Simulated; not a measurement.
CsLiH₄N₂: a ladder of calculations

Cell of run 1: a Materials Project structure (computed, not necessarily an observed phase).

Space group P6_222 (No. 180); a = 6.5028, c = 8.5108 Å, γ = 120.00°.

| site | Wyckoff | site symmetry | x | y | z |
| --- | --- | --- | --- | --- | --- |
| Cs | 3d | 222 | 0.5000 | 0.0000 | 0.5000 |
| Li | 3a | 222 | 0.0000 | 0.0000 | 0.0000 |
| H | 12k | 1 | 0.0882 | 0.6941 | 0.7880 |
| N | 6j | ..2 | 0.8594 | 0.7188 | 0.5000 |

One atom of each set is listed.

All runs are DFT with the program (plane waves and PAW, scalar-relativistic unless spin–orbit coupling is named, Γ-centred meshes, Fermi–Dirac smearing where given) in this cell.

Run 1: PBE, atoms as given; 420 eV, 5×5×4 k-points, smearing 0.02 eV.
Run 2: r2SCAN, atoms as given; 500 eV, 5×5×4 k-points, smearing 0.02 eV.
Run 3: PBE with spin–orbit coupling, atoms as given; 420 eV, 5×5×4 k-points, smearing 0.02 eV.

```
run   Cs V_zz (η)  Li V_zz (η)   H V_zz (η)    N V_zz (η)
  1  10.66 (0.24)  0.16 (0.50)  3.80 (0.12)  -7.24 (0.79)
  2             ?            ?            ?             ?
  3  10.69 (0.24)  0.16 (0.50)  3.80 (0.12)  -7.24 (0.79)
```

V_zz in 10²¹ V/m².

(1) Estimate the row of run 2.

Answers

(1) Cs: 11.03 (0.23); Li: 0.17 (0.45); H: 3.78 (0.12); N: -7.70 (0.76). It lies nearest to run 1, from whose tensors on these sites it differs by 0.46 at most (largest principal value of the difference, on N). Taken one at a time, the functional (r2SCAN with its higher cutoff) moves the tensors on these sites by up to 0.46 (largest principal value of the change, on N), spin–orbit coupling by 0.03 (Cs).

With these PAW files V_zz is typically within 2 to 3 % of all-electron values, but misses above 10 % occur on Li.

Cost: 3 timed runs behind this (inputs of 24 atoms) took 46 s to 7.9 min of wall time each, on one thread of Arm Neoverse V1. Launch command: `dft run input.yaml --threads 1 --pin off --max-ram 2560MiB --backend cpu --events-out ev --progress --plain --runs-dir out`. The hosts were shared, and the program was a development build.
